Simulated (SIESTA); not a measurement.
**GeSe2 under changes of volume**

One of the cells (28.111 Å³/atom); the others are scaled copies at fixed shape and fractional positions:

```
Se Ge
1.0
    -2.96832    2.96832    4.78565
     2.96832   -2.96832    4.78565
     2.96832    2.96832   -4.78565
Se Ge
4 2
Direct
  0.11296 0.12500 0.48796
  0.87500 0.36296 0.98796
  0.37500 0.88704 0.01204
  0.63704 0.62500 0.51204
  0.00000 0.00000 0.00000
  0.75000 0.25000 0.50000
```

The cell comes from a database or a generator and needn't be the stable form of this composition.

```yaml
Program: SIESTA 5.4.2
Functional: PBEsol
Potentials_or_basis: PseudoDojo 0.4 standard (PBEsol files)
Basis: DZP (energy shift 0.003 Ry; two zetas on semicore shells)
Grid_cutoff: 800 Ry
Energy_shift: 0.003 Ry
k_mesh: 4 × 4 × 4
Occupations: fermi-dirac, width 0.05 eV
Spin: no spin polarisation
```

```csv
volume (Å³/atom),energy over the lowest point (meV/atom),pressure (GPa),gap on the mesh (eV),largest force (eV/Å)
26.424,37.37,5.5,1.79,1.305
26.986,?,?,?,?
27.548,9.39,2.6,1.69,0.848
28.111,3.25,1.4,1.64,0.655
28.673,0.05,0.4,1.59,0.482
29.235,0.00,-0.5,1.53,0.310
29.797,3.42,-1.4,1.45,0.146
```

**Question.** What does the run at 26.986 Å³/atom give?

**Answer.** Energy over the lowest point 20.85 meV/atom; pressure 4.0 GPa; gap on the mesh 1.74 eV; largest force 1.071 eV/Å.

Worked out: A Birch-Murnaghan fit of order 3 (a polynomial in V^(-2/3)) to the other rows has its minimum at 28.89 Å³/atom with B0 = V·E''(V) = 44 GPa (rough, since the energies scatter) at fixed shape and positions, which overstates the stiffness. It gives 20.86 meV/atom at 26.986 Å³/atom, against the run's 20.85, and -dE/dV = 3.9 GPa, against 4.0. A parabola through the other rows of the gap, of slope -2.19 eV per unit of ln V there, gives 1.74 eV, against the run's 1.74.

Energies are extrapolated to zero smearing.

Caveats: the basis of atomic orbitals isn't converged, which shifts pressures, moduli and gaps; forces of over 1 eV/Å show positions far from the minimum, so gaps and moduli don't describe the material at rest (some runs).

A mesh can miss the band edges. Spin-orbit coupling on Ge, Se is left out.

Cost: 7 timed runs behind this (PBEsol single point; inputs of 6 atoms) needed 86 to 98 s of wall time each (median 89 s), on one thread of Arm Neoverse V1. Launch command of the longest: `siesta < GeSe2.fdf > GeSe2.out 2>&1`. The hosts were shared with other jobs.
